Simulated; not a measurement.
Runs of the program on NbAl3. Symmetry: I4/mmm, No. 139, tetragonal system. Conventional cell: a = 3.834 Å, b = 3.834 Å, c = 8.585 Å, α = 90.00°, β = 90.00°, γ = 90.00°. Nb (site symmetry 4/mmm) has 12 Al at 2.71 to 2.88 Å as nearest neighbours. Al (site symmetry -4m2) has 8 Al at 2.71 to 2.88 Å and 4 Nb at 2.88 Å as nearest neighbours. Al (site symmetry 4/mmm) is surrounded by 4 Nb at 2.71 Å and 8 Al at 2.88 Å. The cell comes from a database or a generator and needn't be the stable form of this composition.

```tsv
level	potentials or basis	cutoff (eV)	basis error allowed	pressure (GPa)
LDA	all-electron LAPW, scalar-relativistic	190	0.002 eV/atom	(a)
PBEsol	all-electron LAPW, inner shells corrected to Dirac's equation	190	0.002 eV/atom	-1.0
r2SCAN	all-electron LAPW, scalar-relativistic	190	0.002 eV/atom	-0.1
PBEsol	all-electron PAW datasets made for the crystal	240	-	-1.0
PBEsol	all-electron LAPW, scalar-relativistic	190	0.002 eV/atom	-1.0
PBEsol	all-electron LAPW, non-relativistic	190	0.002 eV/atom	-0.6
```

Alike in all rows: task band structure; no spin polarisation; cell as given; k mesh 10 × 10 × 10; smearing fermi-dirac 0.05 eV.

Problem. Estimate the missing entries.

Solution. (a) -4.0.

Caveats: relativity is left out, which matters for the heavier elements (some runs).

The runs don't all hold the same shells in valence.

Wall time of the runs with 4 atoms in the input: LDA band structure, 26 s; PBEsol band structure (4 runs), 15 to 28 s each; r2SCAN band structure, 29 s. They ran on 2 threads of Arm Neoverse V1. The times give a sense of scale, and aren't a controlled comparison. The hosts were shared, so the times are rough. The program was a development build.
